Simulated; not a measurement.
Ga₂AsP (R3m), random displacements

Level of theory: DFT PBEsol, scalar-relativistic, plane waves, PAW. Settings: plane waves to 420 eV, k-mesh 12×12×12 (Γ-centred), Gaussian smearing 0.05 eV. No spin polarisation. Energies are free energies at this smearing, counted from the undisturbed cell; pressure is positive in compression.

Zero of the scan (as given, not relaxed at this level, and it needn't be the usual structure):

```
CELL_PARAMETERS angstrom
1.96511 1.13456 6.41726
-1.96511 1.13456 6.41726
0.00000 -2.26911 6.41726
ATOMIC_POSITIONS crystal
Ga 0.99756 0.99756 0.99756
Ga 0.50249 0.50249 0.50249
P 0.62502 0.62502 0.62502
As 0.12493 0.12493 0.12493
```

The atoms are displaced (Å, in the unstrained cell):

```tsv
atom	ux	uy	uz
Ga1	0.122	0.333	-0.024
Ga2	0.068	-0.115	-0.013
P3	0.017	-0.234	0.116
As4	-0.207	0.016	-0.078
```

Strain (Voigt, engineering shear): (0.0245, -0.0191, 0.0453, -0.0351, -0.0341, 0.0064).

(1) What are the energy change, the stress and the forces?

Results:

(1) ΔE = 387.0 meV/atom; stress (xx, yy, zz, yz, xz, xy; compression positive) (4.18, 2.23, -5.16, 1.93, -1.12, 2.52) GPa.
```tsv
atom	Fx (eV/Å)	Fy	Fz
Ga1	-1.98	-2.41	1.53
Ga2	-1.28	1.10	0.94
P3	1.83	2.43	-2.25
As4	1.42	-1.12	-0.23
```

Cost: 1 run of about 1.7 core-minutes, on Intel Xeon 6975P-C (Granite Rapids) (shared hosts).